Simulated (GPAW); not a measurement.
Runs of GPAW 26.7.0 on Ti3Al. The structure is cubic, space group Fm-3m (No. 225). Conventional cell: a = 6.464 Å, b = 6.464 Å, c = 6.464 Å, α = 90.00°, β = 90.00°, γ = 90.00°. Around Ti (site symmetry m-3m) lie 8 Ti at 2.80 Å. Ti (site symmetry -43m) is surrounded by 4 Ti at 2.80 Å and 4 Al at 2.80 Å. Around Al (site symmetry m-3m) lie 8 Ti at 2.80 Å. The cell comes from a database or a generator and needn't be the stable form of this composition.

| task | level | cell | optimizer | fmax | max steps | convergence | gap on the mesh (eV) | pressure (GPa) | relaxed volume (Å³/atom) |
| --- | --- | --- | --- | --- | --- | --- | --- | --- | --- |
| single point | PBEsol | atoms moved at random, drawn with an rms of 0.05 Å | - | - | - | - | none | -4.7 | - |
| single point | PBEsol | as given | - | - | - | - | none | (a) | - |
| relaxation of cell and atoms | PBEsol+D3(BJ) | relaxed | BFGS | 0.02 eV/Å | 60 | density=1e-05 forces=0.0001 | none | -0.1 | 15.41 |
| relaxation of cell and atoms | PBEsol | relaxed | BFGS | 0.02 eV/Å | 60 | density=1e-05 forces=0.0001 | none | 0.0 | 16.13 |
| relaxation of cell and atoms | PBEsol+D3(BJ)+ATM | relaxed | BFGS | 0.02 eV/Å | 60 | density=1e-05 forces=0.0001 | none | 0.0 | 15.54 |

Alike in all rows: potentials or basis PAW data sets generated in the run's folder for this functional, pw; no spin polarisation; k mesh 7 × 7 × 7; cutoff (eV) 600; smearing fermi-dirac 0.05 eV.

Question: Estimate the missing entries.

Answer: (a) -5.1.

Caveats: the real-space grid changes only in steps as the cell moves (some runs); pairwise dispersion overbinds metals, which lowers pressure and volume (some runs).

A gap of «none» marks a metal or a gap under the smearing width.

Cost: 5 timed runs behind this (inputs of 4 atoms) took 46 s to 6.6 min of wall time each (median 2.9 min), on one thread of Arm Neoverse V1 or Arm Neoverse V2. For example: PBEsol+D3(BJ) cell relaxation, 2.8 min; PBEsol cell relaxation, 2.9 min; PBEsol single point (2 runs), 46 s to 6.6 min each. Each time covers all that its run computed. The hosts were shared, so the times are rough.
